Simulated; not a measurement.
All numbers below come from DFT PBE, scalar-relativistic, plane waves, PAW. All cells share a 420 eV cutoff and Γ-centred k meshes spaced at most about 0.3 Å⁻¹ (about 0.25 or finer for metals, 2π included). No spin polarisation in the final relaxations.

These are static total energies at zero pressure.

Two forms of TePd were relaxed alike.

A.

```cif
data_structure
_symmetry_space_group_name_H-M 'P6/mmm'
_symmetry_Int_Tables_number 191
_cell_length_a 3.1583
_cell_length_b 3.1583
_cell_length_c 5.2491
_cell_angle_alpha 90.000
_cell_angle_beta 90.000
_cell_angle_gamma 120.000
_cell_volume 45.34
loop_
_atom_site_label
_atom_site_type_symbol
_atom_site_symmetry_multiplicity
_atom_site_Wyckoff_symbol
_atom_site_fract_x
_atom_site_fract_y
_atom_site_fract_z
_atom_site_occupancy
Te1 Te 1 b 0.00000 0.00000 0.50000 1
Pd1 Pd 1 a 0.00000 0.00000 0.00000 1
```

B.

```cif
data_structure
_symmetry_space_group_name_H-M 'P-6m2'
_symmetry_Int_Tables_number 187
_cell_length_a 4.0764
_cell_length_b 4.0764
_cell_length_c 3.1929
_cell_angle_alpha 90.000
_cell_angle_beta 90.000
_cell_angle_gamma 120.000
_cell_volume 45.95
loop_
_atom_site_label
_atom_site_type_symbol
_atom_site_symmetry_multiplicity
_atom_site_Wyckoff_symbol
_atom_site_fract_x
_atom_site_fract_y
_atom_site_fract_z
_atom_site_occupancy
Te1 Te 1 a 0.00000 0.00000 0.00000 1
Pd1 Pd 1 d 0.33333 0.66667 0.50000 1
```

Question: Which form is favoured at zero pressure, and by what margin per atom?

Answer: B is lower, by 0.35 eV/atom. A has space group P6/mmm (No. 191), 22.7 Å³/atom and no gap on its mesh; B has the tungsten carbide type, space group P-6m2 (No. 187), 23.0 Å³/atom and no gap. Counting Te atoms around Pd (those within 1.25 times the shortest such distance or 1.15 times the sum of covalent radii, 1.27 where that leaves under three), A has Pd 2 and B has Pd 6. In A, Te is surrounded by 2 Pd at 2.62 Å and 6 Te at 3.16 Å; Pd has 2 Te at 2.62 Å and 6 Pd at 3.16 Å. In B, Te is surrounded by 6 Pd at 2.84 Å and 2 Te at 3.19 Å; Pd is surrounded by 6 Te at 2.84 Å and 2 Pd at 3.19 Å. Both come from invented guesses. A third cell relaxed alike, in P6_3/mmc (a cell as deposited in COD), lies 176 meV/atom below the lower of the two.

Spin–orbit coupling, which can matter for Te, is left out. Cells relaxed within their symmetry can be saddle points.

Run times: 3 of the runs behind this (PBE cell relaxation; inputs of 2 to 4 atoms) took 36 s to 2.6 min of wall time each, on one thread of Arm Neoverse V1. Launch command: `dft run input.yaml --threads 1 --pin off --max-ram 2560MiB --backend cpu --events-out ev --progress --plain --runs-dir out`. The hosts were shared, so the times are rough. The program was a development build.
